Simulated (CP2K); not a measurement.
## NbRu: equation of state with PBEsol

Crystal: NbRu.

```
Ru Nb
1.0
     2.84677    0.00000    0.00000
     0.96381    2.67865    0.00000
    -0.01185   -0.00833    4.23709
Ru Nb
1 1
Direct
  0.50000 0.50000 0.50000
  0.00000 0.00000 0.00000
```

The cell comes from a database or a generator and needn't be the stable form of this composition.

* Program: CP2K 2026.2
* Task: equation of state
* Functional: PBEsol
* Potentials or basis: POTENTIAL_UZH Ru GTH-PBE-q16, Nb GTH-PBE-q13; TZVP-MOLOPT-PBE-GTH basis
* Density cutoff: 6123 eV
* k mesh: 10 × 10 × 6
* Occupations: fermi-dirac, width 0.05 eV
* Spin: no spin polarisation
* SCF solver: diagonalisation with k points
* Quickstep method: GPW
* EPS_DEFAULT: 1.0E-10
* EPS_SCF: 1.0E-6
* MAX_SCF: 100
* SCF_GUESS: ATOMIC
* k points reduced by the point group: yes
* Mesh centred on Gamma: yes
* CHOLESKY: OFF
* EPS_EIGVAL: 1.0E-7
* MIXING METHOD: BROYDEN_MIXING
* MIXING ALPHA: 0.4
* NBUFFER: 8
* NGRIDS: 4
* Basis sets: Ru TZVP-MOLOPT-PBE-GTH-q16, Nb TZVP-MOLOPT-PBE-GTH-q13
* Potentials: Ru GTH-PBE-q16 of POTENTIAL_UZH, Nb GTH-PBE-q13 of POTENTIAL_UZH
* ADDED_MOS: [16]
* REL_CUTOFF (Ry): 60 Ry
* MIXING BETA (1/bohr): 1.5 1/bohr
* CUTOFF of the grids: 450 Ry

```
Equilibrium volume                        : 15.61 Å³/atom
Bulk modulus at fixed shape and positions : 249 GPa
Pressure derivative of the bulk modulus   : 4.4
```

Energy against volume, from the lowest point:
```tsv
volume (Å³/atom)	energy (meV/atom)
15.186	8.97
15.509	0.00
15.832	1.79
16.155	13.20
16.478	33.23
16.801	60.95
17.124	95.54
```

All runs of the series together: 15 min on 1 thread of Arm Neoverse V2 (shared host).

Caveat: the cell was scaled at fixed shape and fractional positions, which overstates the stiffness of a crystal with free parameters, most of all of layers and chains; the potentials were made for another functional, which shifts forces and pressure; the basis of atomic orbitals isn't converged, which shifts pressures, moduli and gaps.
